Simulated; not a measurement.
Runs of the program on PbO (Litharge). The structure is tetragonal, space group P4/nmm (No. 129). The conventional cell has a = 3.990 Å, b = 3.990 Å, c = 5.010 Å, α = 90.00°, β = 90.00°, γ = 90.00°. Pb (site symmetry 4mm) has 4 O at 2.33 Å as nearest neighbours. O (site symmetry -4m2) has 4 Pb at 2.33 Å as nearest neighbours.

```csv
potentials or basis,cutoff (eV),basis error allowed,gap on the mesh (eV),pressure (GPa),largest force (eV/Å)
"all-electron LAPW, non-relativistic",294,0.002 eV/atom,-,-3.2,(a)
"all-electron LAPW, inner shells corrected to Dirac's equation",294,0.002 eV/atom,1.36,-0.9,0.32
all-electron PAW datasets made for the crystal,320,-,1.36,-0.9,0.33
"all-electron LAPW, scalar-relativistic",294,0.002 eV/atom,1.36,-0.9,0.33
```

Alike in all rows: task band structure; level PBEsol; no spin polarisation; cell as given; k mesh 7 × 7 × 6; smearing fermi-dirac 0.05 eV.

Question: Fill in the values left out.

Answer: (a) 0.04.

Caveats: spin-orbit coupling is left out, which as a rule narrows the gap of such compounds by several tenths of an eV (some runs); the mesh misses the band edges, which the band path finds closer together (some runs); relativity is left out, which matters for the heavier elements (some runs); spin-orbit coupling is left out, which moves the levels of the heavy elements (some runs).

A k mesh can miss the band edges, and the runs leave out spin-orbit coupling on Pb.

The runs don't all hold the same shells in valence.

Time and hardware: 4 timed runs behind this (PBEsol band structure; inputs of 4 atoms) took 18 to 53 s of wall time each, on 2 threads of Arm Neoverse V1. Launch command: `dft run input.yaml --threads 2 --pin off --max-ram 8192MiB --backend cpu --events-out ev --progress --plain --runs-dir out`. The hosts were shared, and the program was a development build.
